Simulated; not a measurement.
**SrAlSi under changes of volume**

One of the cells (24.919 Å³/atom); the others are scaled copies at fixed shape and fractional positions:

```
CELL_PARAMETERS angstrom
4.24978 0.00000 0.00000
-2.12489 3.68042 0.00000
0.00000 0.00000 4.77950
ATOMIC_POSITIONS crystal
Sr 0.00000 0.00000 0.00000
Si 0.33333 0.66667 0.50000
Al 0.66667 0.33333 0.50000
```

Measurements of this composition are mostly on another form, of space group No. 191.

```yaml
Program: an electronic-structure code
Functional: PBE
Potentials_or_basis: built-in PAW
Cutoff: "420 eV (not typed: the program's choice for these potentials)"
k_mesh: 7 × 7 × 6
Occupations: fermi-dirac, width 0.05 eV
Spin: no spin polarisation
```

```csv
volume (Å³/atom),energy over the lowest point (meV/atom),pressure (GPa)
23.424,20.51,4.3
23.922,?,?
24.420,2.76,1.5
24.919,0.00,0.3
25.417,0.78,-0.8
25.915,4.75,-1.7
26.414,11.58,-2.6
```

**Question.** What does the run at 23.922 Å³/atom give?

**Answer.** Energy over the lowest point 9.46 meV/atom; pressure 2.8 GPa.

Worked out: A Birch-Murnaghan fit of order 3 (a polynomial in V^(-2/3)) to the other rows has its minimum at 25.05 Å³/atom with B0 = V·E''(V) = 56 GPa and B' = 4.3 at fixed shape and positions, which overstates the stiffness. It gives 9.45 meV/atom at 23.922 Å³/atom, against the run's 9.46, and -dE/dV = 2.8 GPa, against 2.8.

Energies are extrapolated to zero smearing.

Timing: 7 timed runs behind this (PBE single point; inputs of 3 atoms) took 1.8 to 3 s of wall time each (median 2.5 s), on 2 threads of Arm Neoverse V2. Launch command: `dft run input.yaml --threads 2 --pin off --max-ram 5632MiB --backend cpu --events-out ev --progress --plain --runs-dir out`. The hosts were shared with other jobs. The program was a development build.
